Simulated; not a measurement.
A (110) slab of ScAl (Pm-3m (No. 221)), 5 planes, outer planes ScAl (top) and ScAl (bottom), with 10 atoms (Sc5Al5) in a surface cell of A = 16.148 Å², as cut from the bulk:

```
CELL_PARAMETERS angstrom
3.37910 0.00000 0.00000
0.00000 4.77877 0.00000
0.00000 0.00000 24.55754
ATOMIC_POSITIONS crystal
Sc 0.50000 0.00000 0.30541
Al 0.00000 0.50000 0.30541
Sc 0.50000 0.50000 0.40270
Al 0.00000 0.00000 0.40270
Sc 0.50000 0.00000 0.50000
Al 0.00000 0.50000 0.50000
Sc 0.50000 0.50000 0.59730
Al 0.00000 0.00000 0.59730
Sc 0.50000 0.00000 0.69459
Al 0.00000 0.50000 0.69459
```

These are results of DFT PBE, scalar-relativistic, plane waves, PAW, not measurements. Cutoff 420 eV; k points 10×7×1 on the computed 10-atom cell (Γ-centred); Gaussian smearing, width 0.10 eV; no spin polarisation.

Against the same 10 atoms in the bulk, the slab as cut lies 2.679 eV higher and the relaxed slab 2.631 eV higher.

Task: Work out the surface energy before and after relaxation.

Result: The slab has two faces, so γ = (E_slab − N·E_bulk)/(2A), the mean of both. As cut: 2.679/(2 × 16.148) = 0.0830 eV/Å², and 1 eV/Å² = 16.02 J/m², so γ = 1.33 J/m². Relaxed: 2.631/(2 × 16.148) = 0.0815 eV/Å² = 1.31 J/m². Relaxation recovers 1.8 % of the cost of cutting.

Task: What is the ideal work of this cut, per area?

Result: Griffith's ideal work is 2γ: 2.66 J/m² if the new faces stay rigid, 2.61 J/m² if they relax. One thickness was run, 5 planes, so γ can still shift with it.

Wall times, where recorded: PBE cell relaxation (2 atoms), 4.8 s on 2 threads of AMD EPYC 7R43 (Zen 3); PBE single point (2 runs, 2 to 10 atoms), 4.5 s to 1.8 min each on one thread of Arm Neoverse N1; PBE relaxation (10 atoms), 6 min on one thread of Arm Neoverse N1. The times give a sense of scale, and aren't a controlled comparison. The hosts were shared, so the times are rough. The program was a development build.
